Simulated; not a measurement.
## BaSn2: frozen-core PAW against all-electron methods

```xyz
3
Lattice="4.6520 0.0000 0.0000 -2.3260 4.0288 0.0000 0.0000 0.0000 5.5460" Properties=species:S:1:pos:R:3 pbc="T T T"
Ba    0.0000    0.0000    2.7730
Sn    2.3260    1.3429    4.9744
Sn    0.0000    2.6858    0.5716
```

Atoms are numbered in the order listed.

The structure is an experimental refinement, used without relaxation.

Spin–orbit coupling is left out, though it moves levels of the heavy atoms by tenths of an eV or more.

Levels of theory: DFT, PBE, PAW with the program's default frozen-core files, scalar-relativistic; DFT, PBE, all-electron LAPW, scalar-relativistic.

For PAW: a Γ-centred 8×8×6 k mesh, Fermi–Dirac smearing of 0.08 eV, cutoff 420 eV, no spin polarisation. LAPW targets a basis error of 0.5 meV/atom. The runs share mesh, smearing and spin set-up. Plane-wave (PAW) pressures include the program's estimate of the Pulay term.

Stress and pressure are positive in compression.

Levels count from the Fermi level.

PAW results:

| quantity | PAW |
| --- | --- |
| pressure (GPa) | 2.00 |
| stress xx (GPa) | 2.33 |
| stress zz (GPa) | 1.35 |
| force on Sn2, z (eV/Å) | -0.094 |
| highest filled level at L (eV) | -2.228 |
| lowest empty level at L (eV) | 0.917 |
| highest filled level at K (eV) | -1.912 |
| lowest empty level at K (eV) | 1.579 |
| highest filled level at A (eV) | -0.448 |
| lowest empty level at A (eV) | 0.392 |

Question: What does all-electron LAPW give for the same quantities?

Answer: 
| quantity | LAPW |
| --- | --- |
| pressure (GPa) | 2.00 |
| stress xx (GPa) | 2.33 |
| stress zz (GPa) | 1.35 |
| force on Sn2, z (eV/Å) | -0.093 |
| highest filled level at L (eV) | -2.229 |
| lowest empty level at L (eV) | 0.918 |
| highest filled level at K (eV) | -1.913 |
| lowest empty level at K (eV) | 1.578 |
| highest filled level at A (eV) | -0.448 |
| lowest empty level at A (eV) | 0.392 |

Timing: of two timed runs behind this (inputs of 3 atoms), the shorter took 32 s of wall time and the longer 84 s, on one thread (processor not recorded). The program was a development build.
